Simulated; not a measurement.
All numbers below come from DFT PBE, scalar-relativistic, plane waves, PAW. Settings: cutoff 420 eV, Γ-centred meshes spaced at most about 0.3 Å⁻¹ (2π included), Gaussian smearing. No spin polarisation.

Each guess is relaxed in cell and atoms at zero pressure, on a coarse mesh first where it starts far from rest and then on a converged one. The steps can't lower the symmetry of the start, but it can rise. Energies are static (0 K, no zero-point motion).

Two unrelaxed guesses for CaSe:

A.

```
CELL_PARAMETERS angstrom
3.50162 0.00000 0.00000
0.00000 3.50162 0.00000
0.00000 0.00000 4.40902
ATOMIC_POSITIONS crystal
Ca 0.50000 0.50000 0.52335
Se 0.50000 0.50000 0.98731
```

B.

```
CELL_PARAMETERS angstrom
3.10566 1.79305 1.71609
-3.10566 1.79305 1.71609
0.00000 -3.58610 1.71609
ATOMIC_POSITIONS crystal
Ca 0.50000 0.50000 0.50000
Se 0.00000 0.00000 0.00000
```

Task: Where do they end, and which end is lower?

Result: B ends lower, by 0.95 eV/atom. A: P4mm at 27.0 Å³/atom → P4/mmm at 145.1 Å³/atom; B: R-3m at 28.7 Å³/atom → R-3m at 24.4 Å³/atom. Counting Se atoms around Ca (those within 1.25 times the shortest such distance or 1.15 times the sum of covalent radii), the end of A has Ca 2 and the end of B has Ca 8. End of A. Conventional cell: a = 7.417 Å, c = 5.277 Å. Ca is surrounded by 2 Se at 2.64 Å; Se has 2 Ca at 2.64 Å. End of B. Conventional cell: a = 5.238 Å, c = 6.156 Å. Ca is surrounded by 8 Se at 3.08–3.19 Å and 6 Ca at 3.65 Å; Se is surrounded by 8 Ca at 3.08–3.19 Å and 6 Se at 3.65 Å.

Ends held by symmetry can be saddle points. Neither end is the lowest form computed: that has the rock salt type, space group Fm-3m (No. 225), is reached from a cell as deposited in COD and lies 0.35 eV/atom below the better end. Weakly bound directions are ill-defined at this level, which has no dispersion term (P4/mmm), and this can change margins and order among such cells. Some candidate types were left out of the draw beforehand, so a known form may be missing.
